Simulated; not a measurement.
## LiPd: enthalpy under pressure, worked through

Computed with an electronic-structure code, DFT PBE, scalar-relativistic, plane waves, PAW. (420 eV cutoff, 18×18×10 k-mesh, Gaussian smearing of 0.10 eV, no spin polarisation)

Reference structure (relaxed):

```
Li Pd
1.0
     2.79825    0.00000    0.00000
    -1.39913    2.42336    0.00000
     0.00000    0.00000    4.16243
Li Pd
1 1
Direct
  0.66667 0.33333 0.00000
  0.00000 0.00000 0.50000
```

Cell and atoms were relaxed at each target pressure within the start's symmetry (P-6m2), at zero temperature; other phases can be more stable under pressure. H = E + PV with P the target; E is the free energy at the smearing used, whose derivative the pressure is, per atom and counted from zero pressure. The mesh named is that at zero pressure; some other pressures ran on another.

```csv
P (GPa),V (Å³/atom),E − E0 (meV),H − H0 (meV)
0,14.113,0.0,0.0
3,13.621,4.5,259.5
8,12.968,26.4,673.9
15,12.257,76.7,1224.2
30,11.193,222.6,2318.5
60,9.879,580.8,4280.5
```

Q: Thermodynamics gives dH/dP = V along a relaxed path. Integrate V over P by the trapezoid rule and compare with the computed enthalpies.

A: With 1 eV/Å³ = 160.22 GPa, each step adds the mean volume times ΔP / 160.22:
```csv
P (GPa),∫V dP (meV),H − H0 (meV),difference (meV)
3,259.7,259.5,0.1
8,674.5,673.9,0.6
15,1225.6,1224.2,1.4
30,2323.3,2318.5,4.9
60,4296.2,4280.5,15.7
```

V(P) curves upward, so the trapezoid rule runs high; integrating a smooth curve through the same points puts that excess at about 15.7 meV at 60 GPa, against the 15.7 meV found.

Q: At 60 GPa, how much of the enthalpy change is stored energy and how much is the PV term?

A: E rises by 581 meV/atom and PV is 60 × 9.879 / 160.22 = 3700 meV/atom, so PV makes 86 % of ΔH. So between rival structures at high pressure a small difference in volume can outweigh the difference in energy: 1 % of this volume is worth 37.0 meV/atom at this pressure.

Q: What bulk modulus do the lowest pressures give, and how is the compression shared among the axes?

A: From the pressures that the runs reached, -3.01 GPa (14.727 Å³) and 2.99 GPa (13.621 Å³), B = −ΔP/Δln V = 6.00 / 0.0781 = 77 GPa, a mean over that range. The linear compressibilities −Δln(length)/ΔP are 3.45 along a, 3.45 along b, 6.09 along c (in TPa⁻¹). With fixed angles they add up to 1/B: 13.00 against 13.00. Softest: c, at 47 % of the volume change per axis.

Cost: 7 of the runs behind this (inputs of 2 atoms) took 22 to 45 s of wall time each (median 32 s), on one thread of Intel Xeon 6975P-C (Granite Rapids), where recorded. Among them: PBE cell relaxation, 22 s. Launch command of the longest: `dft run input.yaml --threads 1 --pin off --max-ram 1331MiB --backend cpu --events-out ev --progress --plain --runs-dir out`. Some hosts were shared, and the program was a development build.
